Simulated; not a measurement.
The elements of this relaxed crystal are hidden behind letters.

```
lattice vectors (Å)
   3.1694    0.0000    0.0000
  -1.5847    2.7448    0.0000
   0.0000    0.0000    6.1161
fractional positions
X 0.0000 0.0000 0.0000
X 0.0000 0.0000 0.5000
Z 0.3333 0.6667 0.2500
Z 0.6667 0.3333 0.7500
```

Method: DFT PBE, scalar-relativistic, plane waves, PAW. Settings of the last relaxation (4-atom cell): 420 eV, 18×18×8 k points, Gaussian smearing of 0.10 eV, collinear spin.

| Item | Value |
| --- | --- |
| Space group | P6_3/mmc (No. 194) |
| Conventional cell | a = 3.169 Å, c = 6.116 Å |
| Volume per atom | 13.30 Å³ |
| Density | 5.18 g/cm³ |
| Formation energy | −0.89 eV/atom |
| Gap on the 18×18×8 mesh of the 4-atom cell | 0 eV (a metal) |
| Net moment per atom | 0.00 μB |

Energies are uncorrected and count from the elements' standard states at the same level.

Q: X is a d-block element of period 4 and Z is a p-block element of period 3. Which elements are they?

A: X = V, Z = S, so the formula is VS. Density times volume gives a mean mass of 5.18 × 13.30/1.6605 = 41.5 u per atom, and this set has 41.5 u. V is surrounded by 6 S at 2.38 Å; S is surrounded by 6 V at 2.38 Å. Other sets within the hints have nearly the same mass, so mass alone doesn't settle it; this one was computed.

No Hubbard U is applied to the 3d shell of V. A structure relaxed within its symmetry needn't be a true minimum. Another cell of VS relaxed alike but without spin, in Pnma (a cell as deposited in COD), lies 16 meV/atom lower, so this cell isn't the stable form at this level.

Wall times, where recorded: PBE single point (4 atoms), 4.7 s; PBE cell relaxation (2 runs, 4 to 8 atoms), 2.5 to 3.2 min each. They ran on one thread of Intel Xeon 6975P-C (Granite Rapids). Launch command: `dft run input.yaml --threads 1 --pin off --max-ram 2560MiB --backend cpu --events-out ev --progress --plain --runs-dir out`. The times give a sense of scale, and aren't a controlled comparison. The hosts were shared, and the program was a development build.
